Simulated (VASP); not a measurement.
Set up this calculation in VASP 6.6.1, as the native input.

```yaml
Task: single point
Functional: PBE
Potentials_or_basis: VASP PAW PBE potentials, release 64 (Ta_pv, C)
Cutoff: 520 eV
k_mesh: 9 × 9 × 9
Occupations: methfessel-paxton, width 0.1 eV
Spin: no spin polarisation
Dipole_correction: no
Further_INCAR_settings: ALGO = Normal; EDIFF = 1e-06; NBANDS = 14
```

The structure of TaC lies in POSCAR:

```
TaC
1.0
    0.0333450000      2.2396725000      2.2396725000
    2.2396725000      0.0333450000      2.2396725000
    2.2396725000      2.2396725000      0.0333450000
Ta C
1 1
Direct
    0.0000000000      0.0000000000      0.0000000000
    0.5000000000      0.5000000000      0.5000000000
```

These files were run (other wordings do the same):

INCAR

```
SYSTEM = TaC
ALGO     = Normal         ! electronic algorithm
EDIFF    = 1E-6           ! SCF threshold, eV
ENCUT    = 520            ! plane-wave cutoff, eV
GGA      = PE             ! functional
ISIF     = 2              ! what is computed and relaxed
ISMEAR   = 1              ! smearing method
LASPH    = .True.         ! aspherical terms in the spheres
LCHARG   = .False.        ! write CHGCAR
LREAL    = .False.        ! projectors in reciprocal space
LWAVE    = .False.        ! write WAVECAR
NBANDS   = 14             ! bands
NELM     = 100            ! most SCF steps
PREC     = Accurate       ! precision mode
SIGMA    = 0.1            ! smearing width, eV
```

KPOINTS

```
k-points
0
Gamma
  9 9 9
  0 0 0
```

Potentials or basis: VASP PAW PBE potentials, release 64 (Ta_pv, C).

Command:

```bash
$ cat potpaw_PBE.64/Ta_pv/POTCAR potpaw_PBE.64/C/POTCAR > POTCAR
$ mpirun -np 1 vasp_std > vasp.out
```

Results of the run:

```yaml
Pressure: 7.7 GPa
Band_gap_on_the_k_mesh: none (metal or under the smearing width)
```

It took 22 s on 1 thread of AMD EPYC 7R13 Processor (Zen 3), on a shared host, peak memory 0.13 GiB.
